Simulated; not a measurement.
Input file:

```yaml
crystal:
  lattice:
    - [4.3680947876, 0.0, 0.0]
    - [0.0, 4.3680947876, 0.0]
    - [0.0, 0.0, 4.3680947876]
  atoms:
    - { symbol: K, position: [0.0, 0.0, 0.0] }
    - { symbol: Cd, position: [0.5, 0.5, 0.5] }
    - { symbol: F, position: [0.0, 0.5, 0.5] }
    - { symbol: F, position: [0.5, 0.0, 0.5] }
    - { symbol: F, position: [0.5, 0.5, 0.0] }
basis:
  ecutwfc: 420
kpoints:
  mp_grid: { grid: [6, 6, 6] }
hamiltonian:
  xc: pbe
scf:
  occupations: { method: gaussian, width: 0.02 }
output:
  forces: true
  stress: true
  eigenvalues: true
```

Run as
```bash
dft run input.yaml --threads 1 --pin off --max-ram 2560MiB --backend cpu --events-out ev --progress --plain --runs-dir out
```

Theory: DFT PBE, scalar-relativistic, plane waves, PAW.

Abridged output (iterations and final results):

```
SCF iter   1: F=—  HF=-12221.057974 eV  |F-HF|=—  |Δ(HF+E_count)|=         —  Δρ=5.98e-4  dr2=8.63e-5  ethr=1.77e-3  ⟨swp⟩=6.1  Hψ=2471  notcnv=0
SCF iter   2: F=—  HF=-12221.058767 eV  |F-HF|=—  |Δ(HF+E_count)|=   7.93e-4  Δρ=4.60e-4  dr2=1.22e-4  ethr=1.73e-7  ⟨swp⟩=2.8  Hψ=1387  notcnv=0  defer=4
SCF iter   3: F=—  HF=-12221.058805 eV  |F-HF|=—  |Δ(HF+E_count)|=   3.77e-5  Δρ=2.13e-4  dr2=2.89e-5  ethr=1.73e-7  ⟨swp⟩=2.0  Hψ=757  notcnv=0  defer=4
SCF iter   4: F=—  HF=-12221.058844 eV  |F-HF|=—  |Δ(HF+E_count)|=   3.96e-5  Δρ=1.68e-4  dr2=1.60e-5  ethr=5.77e-8  ⟨swp⟩=2.0  Hψ=980  notcnv=0
automatic band count: iteration 4 solves 29 bands in place of 30: the levels show a gap, and the empty bands left out lie too high to hold charge; the band table lists the bands solved (type scf.n_extra_bands for more)
SCF iter   5: F=—  HF=-12221.058842 eV  |F-HF|=—  |Δ(HF+E_count)|=   2.43e-6  Δρ=6.03e-5  dr2=2.16e-6  ethr=3.19e-8  ⟨swp⟩=2.0  Hψ=737  notcnv=0
SCF iter   6: F=-12221.058842 eV  HF=-12221.058842 eV  |F-HF|=6.22e-8  |Δ(HF+E_count)|=   4.26e-7  Δρ=1.15e-5  dr2=8.23e-8  ethr=2.00e-10  ⟨swp⟩=3.1  Hψ=2291  notcnv=0
SCF 1 converged in 6 iterations: F = -12221.058842 eV  dr2 = 8.23e-8
SCF converged after 6 iterations
Free energy (F): -12221.058842 eV
Harris-Foulkes:  -12221.058842 eV  (|F-HF|=6.22e-8)
Internal energy: -12221.058842 eV  (E = F + TS)
E sigma→0 (E₀):  -12221.058842 eV
Fermi energy:    5.797291 eV
--- Per-component energies (eV) ---
  E_band       = -687.421494
  E_kinetic    = 1380.484087
  E_local      = -6446.519656  (includes V_loc(G=0)·N_el)
  E_nonlocal   = 270.174595
  E_hartree    = 2787.247161
  E_xc         = -551.608496
  E_vxc        = -693.655149  (∫ρ·V_xc dr)
  E_paw        = -5470.008211  (= ΣΔE_a)
  E_vpaw       = -772.408088  (= ΣTr[D̂ρ^β])
  E_aug_tail   = 0.006187  (compensation charges beyond the density's cutoff)
  E_ewald      = -4190.834510
  E_smearing   =  0.000000  (= −TS)
--- Forces (eV/Å), atoms counted from 1 ---
  atom   1  K      0.00000000     0.00000000     0.00000000
  atom   2  Cd     0.00000000     0.00000000     0.00000000
  atom   3  F      0.00000000     0.00000000     0.00000000
  atom   4  F      0.00000000     0.00000000     0.00000000
  atom   5  F      0.00000000     0.00000000     0.00000000
--- Stress (GPa, compression-positive) ---
        4.005100       0.000000       0.000000
        0.000000       4.005100       0.000000
        0.000000       0.000000       4.005100
  P = ⅓ Tr σ = 4.0051 GPa (40.051 kbar)
--- Band table (eV; the first three rows and the last of 20) ---
  k-point 0: bands = ["-94.7446", "-55.8659", "-55.8659", "-55.8659", "-23.5111", "-16.8338", "-16.5277", "-16.5277", "-6.9735", "-6.9735", "-6.9735", "-0.8491", "-0.8491", "-0.8491", "-0.3848", "-0.3848", "0.7278", "0.7278", "0.7278", "2.3294", "2.3294", "2.3294", "2.3967", "2.3967", "2.3967", "7.3604", "12.4333", "12.4333", "12.9586"]
  k-point 1: bands = ["-94.7446", "-55.8660", "-55.8659", "-55.8659", "-23.5097", "-16.8118", "-16.5307", "-16.5270", "-6.9782", "-6.9700", "-6.9700", "-1.0561", "-0.9095", "-0.9095", "-0.8482", "-0.3845", "0.7665", "0.7665", "1.2808", "2.2947", "2.3414", "2.3414", "2.3529", "2.4193", "2.4193", "7.8205", "12.4580", "12.6006", "13.1345"]
  k-point 2: bands = ["-94.7446", "-55.8661", "-55.8659", "-55.8659", "-23.5068", "-16.7670", "-16.5370", "-16.5255", "-6.9876", "-6.9631", "-6.9631", "-1.8258", "-1.0184", "-1.0184", "-0.8464", "-0.3839", "0.8290", "0.8290", "1.6805", "2.2279", "2.3322", "2.3322", "2.4069", "2.5011", "2.5011", "8.9606", "11.9224", "12.9552", "14.0529"]
  k-point 19: bands = ["-94.7446", "-55.8662", "-55.8662", "-55.8662", "-23.4971", "-16.5373", "-16.5373", "-16.5373", "-7.0441", "-7.0441", "-7.0441", "-2.3157", "-2.3157", "-1.3070", "-1.3070", "-1.3070", "-0.9904", "2.2911", "2.2911", "2.2911", "2.7518", "2.7518", "2.7518", "4.2340", "4.2340", "11.9723", "11.9723", "11.9723", "13.2255"]
```

Self-consistency was reached.

Time: 1.6 s on 1 thread of Intel(R) Xeon(R) Platinum 8488C (Sapphire Rapids) (shared host), peak memory 0.41 GiB.